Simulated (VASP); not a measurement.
Wanted: the native input for a VASP 6.6.1 run.

```yaml
Task: single point
Functional: r2SCAN
Potentials_or_basis: VASP PAW PBE potentials, release 64 (Ce, Al)
Cutoff: 900 eV
k_mesh: 12 × 12 × 12
Occupations: fermi-dirac, width 0.05 eV
Spin: collinear spin, ferromagnetic start
Starting_moments: "[1.0, 0.0] μB"
Further_INCAR_settings: ADDGRID = False; ALGO = Normal; EDIFF = 1e-08
```

The structure of CeAl lies in POSCAR:

```
CeAl
1.0
    3.6733590000      0.0000000000      0.0000000000
    0.0000000000      3.6733590000      0.0000000000
    0.0000000000      0.0000000000      3.6733590000
Ce Al
1 1
Direct
    0.5000000000      0.5000000000      0.5000000000
    0.0000000000      0.0000000000      0.0000000000
```

The cell comes from a database or a generator and needn't be the stable form of this composition.

These files were run (other wordings do the same):

INCAR

```
PREC = Accurate
ENCUT = 900
EDIFF = 1E-8
ISMEAR = -1
SIGMA = 0.05
LREAL = F
LASPH = T
NELM = 100
ALGO = Normal
ISIF = 2
LWAVE = F
LCHARG = F
ISPIN = 2
MAGMOM = 1 0
LORBIT = 11
LMAXMIX = 6
METAGGA = R2SCAN
LMIXTAU = T
ADDGRID = F
```

KPOINTS

```
Automatic mesh
0
Gamma
  12 12 12
```

Potentials or basis: VASP PAW PBE potentials, release 64 (Ce, Al).

The run is started by

```sh
$ cat potpaw_PBE.64/Ce/POTCAR potpaw_PBE.64/Al/POTCAR > POTCAR
$ mpirun -np 1 vasp_std > vasp.out
```

Results of the run:

* Pressure: -0.3 GPa
* Band gap on the k mesh: none (metal or under the smearing width)
* Net moment: 0.00 μB per cell
* Valence electrons inside the program's atomic spheres: Ce 9.71; Al 0.83

Caveat: the magnetic or orbital state may not be the lowest; the PAW data sets were made with another functional, which shifts forces and pressure a little; spin-orbit coupling is left out, which moves the levels of the heavy elements; without U or exact exchange the f levels are misplaced, which can close gaps and shift moments and volumes.

It took 34 min on 1 thread of AMD EPYC 9R45 96-Core Processor (Zen 5), with other jobs on the host, peak memory 0.43 GiB.
